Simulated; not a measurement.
Input and command of a calculation (plane waves; scalar-relativistic PAW potentials unless the input names others):

```yaml
crystal:
  lattice:
    - [0.0, 5.1991407933, 5.1991407933]
    - [5.1991407933, 0.0, 5.1991407933]
    - [5.1991407933, 5.1991407933, 0.0]
  atoms:
    - { symbol: K, position: [0.75, 0.75, 0.75] }
    - { symbol: K, position: [0.25, 0.25, 0.25] }
    - { symbol: Te, position: [0.0, 0.0, 0.0] }
    - { symbol: Cl, position: [0.2464568968, 0.2464568968, 0.7535431032] }
    - { symbol: Cl, position: [0.7535431032, 0.2464568968, 0.7535431032] }
    - { symbol: Cl, position: [0.2464568968, 0.7535431032, 0.7535431032] }
    - { symbol: Cl, position: [0.7535431032, 0.7535431032, 0.2464568968] }
    - { symbol: Cl, position: [0.2464568968, 0.7535431032, 0.2464568968] }
    - { symbol: Cl, position: [0.7535431032, 0.2464568968, 0.2464568968] }
basis:
  ecutwfc: 420
kpoints:
  mp_grid: { grid: [4, 4, 4] }
hamiltonian:
  xc: lda
scf:
  occupations: { method: gaussian, width: 0.02 }
output:
  forces: true
  eigenvalues: true
  stress: true
```

```bash
dft run input.yaml --threads 1 --pin off --max-ram 2560MiB --backend cpu --events-out ev --progress --plain --runs-dir out
```

Abridged log:
```
Basis set: ecut = 420 eV, 5577 PW (Γ)
Bands: 47, of which v1, the nominal top of the filled ones, is band 38 counted from 1 (37 counted from 0)
Symmetry: 48 space group operations
k-points: 8 of 64
SCF iter   1: F=—  HF=-16094.876551 eV  |F-HF|=—  |Δ(HF+E_count)|=         —  Δρ=6.03e-3  dr2=1.16e-1  ethr=1.77e-3  ⟨swp⟩=12.5  Hψ=2032  notcnv=0
SCF iter   2: F=—  HF=-16094.845474 eV  |F-HF|=—  |Δ(HF+E_count)|=   3.11e-2  Δρ=2.88e-3  dr2=1.66e-2  ethr=1.52e-4  ⟨swp⟩=3.4  Hψ=629  notcnv=0  defer=28
SCF iter   3: F=—  HF=-16094.840714 eV  |F-HF|=—  |Δ(HF+E_count)|=   4.76e-3  Δρ=8.47e-4  dr2=2.03e-3  ethr=2.19e-5  ⟨swp⟩=2.0  Hψ=659  notcnv=0  defer=19
automatic band count: iteration 3 solves 45 bands in place of 47: the levels show a gap, and the empty bands left out lie too high to hold charge; the band table lists the bands solved (type scf.n_extra_bands for more)
SCF iter   4: F=—  HF=-16094.840331 eV  |F-HF|=—  |Δ(HF+E_count)|=   3.83e-4  Δρ=1.45e-4  dr2=1.11e-4  ethr=2.66e-6  ⟨swp⟩=2.0  Hψ=588  notcnv=0  defer=19
SCF iter   5: F=—  HF=-16094.840339 eV  |F-HF|=—  |Δ(HF+E_count)|=   8.54e-6  Δρ=4.61e-5  dr2=8.18e-6  ethr=1.46e-7  ⟨swp⟩=2.4  Hψ=511  notcnv=0  defer=19
SCF iter   6: F=—  HF=-16094.840251 eV  |F-HF|=—  |Δ(HF+E_count)|=   8.82e-5  Δρ=1.12e-5  dr2=6.35e-7  ethr=1.08e-8  ⟨swp⟩=2.2  Hψ=523  notcnv=0  defer=19
SCF iter   7: F=-16094.840251 eV  HF=-16094.840251 eV  |F-HF|=1.54e-8  |Δ(HF+E_count)|=   1.00e-7  Δρ=3.54e-6  dr2=5.57e-8  ethr=1.32e-10  ⟨swp⟩=11.0  Hψ=1679  notcnv=0
SCF 1 converged in 7 iterations: F = -16094.840251 eV  dr2 = 5.57e-8
SCF converged after 7 iterations
Free energy (F): -16094.840251 eV
Harris-Foulkes:  -16094.840251 eV  (|F-HF|=1.54e-8)
Internal energy: -16094.840251 eV  (E = F + TS)
E sigma→0 (E₀):  -16094.840251 eV
Fermi energy:    3.005832 eV
--- Forces (eV/Å), atoms counted from 1 ---
  atom   1  K      0.00000000     0.00000000     0.00000000
  atom   2  K      0.00000000     0.00000000     0.00000000
  atom   3  Te     0.00000000     0.00000000     0.00000000
  atom   4  Cl     0.00000000     0.00000000    -0.21670934
  atom   5  Cl     0.00000000     0.21670934     0.00000000
  atom   6  Cl     0.21670934     0.00000000     0.00000000
  atom   7  Cl     0.00000000     0.00000000     0.21670934
  atom   8  Cl     0.00000000    -0.21670934     0.00000000
  atom   9  Cl    -0.21670934     0.00000000     0.00000000
--- Stress (GPa, compression-positive) ---
       -2.679810       0.000000       0.000000
        0.000000      -2.679810       0.000000
        0.000000       0.000000      -2.679810
  P = ⅓ Tr σ = -2.6798 GPa (-26.798 kbar)
```

Apart from outputs, empty bands and the relaxation, which only the reference makes, the input differs from a reference run on usual settings in hamiltonian.xc: "pbe" → "lda". The reference, at the same geometry, ended its own course with pressure 0.00 GPa, largest force 0.000 eV/Å, gap on the mesh 2.58 eV. This run converged in 7 SCF iterations with a total energy on another zero, pressure -2.68 GPa, largest force 0.217 eV/Å, gap on the mesh 2.46 eV.

It took 7.9 s on 1 thread of Arm Neoverse V1 (shared host), peak memory 0.46 GiB.